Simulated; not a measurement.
The system is LaS.

```xyz
2
Lattice="0.0000 2.9270 2.9270 2.9270 0.0000 2.9270 2.9270 2.9270 0.0000" Properties=species:S:1:pos:R:3 pbc="T T T"
La    0.0000    0.0000    0.0000
S     2.9270    2.9270    2.9270
```

* Program: an electronic-structure code
* Task: relaxation of cell and atoms
* Functional: HF
* Potentials or basis: built-in PAW
* Cutoff: 420 eV (not typed: the program's choice for these potentials)
* k mesh: 4 × 4 × 4
* Occupations: fermi-dirac, width 0.05 eV
* Spin: no spin polarisation

At the start: volume 25.08 Å³/atom.

Q: Where does the relaxation end?

A: It ends after 5 steps and the volume is 27.73 Å³/atom (+10.6 %); space group Fm-3m (No. 225, to 0.05 Å).

Step by step:
```tsv
step	energy change (eV)	largest force (eV/Å)	volume (Å³)
1	0.0000	0.0000	50.15
2	-0.1155	0.0000	57.85
3	-0.1389	0.0000	55.81
4	-0.1397	0.0000	55.45
5	-0.1423	0.0000	55.45
```

Final structure:
```
La S
1.0
     0.00000    3.02663    3.02663
     3.02663    0.00000    3.02663
     3.02663    3.02663    0.00000
La S
1 1
Direct
  0.00000 0.00000 0.00000
  0.50000 0.50000 0.50000
```

Caveat: the k mesh is coarse (spacing up to 0.46 Å⁻¹), so the values aren't converged, least of all with exact exchange; the magnetic or orbital state may not be the lowest; the plane-wave basis is chosen anew once the cell has moved, so the energies of steps on either side of that aren't comparable; the volume moved by +11 % from the deposited cell, more than functionals usually miss; the PAW data sets come from PBE, with cores solved anew for the run's functional, which leaves a small shift of forces and pressure.

Timing: the HF cell relaxation behind this (2 atoms in its input) took 48 s on 2 threads of Arm Neoverse V2, with a peak memory of 0.73 GiB. Launch command: `dft run input.yaml --threads 2 --pin off --max-ram 5632MiB --backend cpu --events-out ev --progress --plain --runs-dir out`. The host was shared, so the time is rough. The program was a development build.
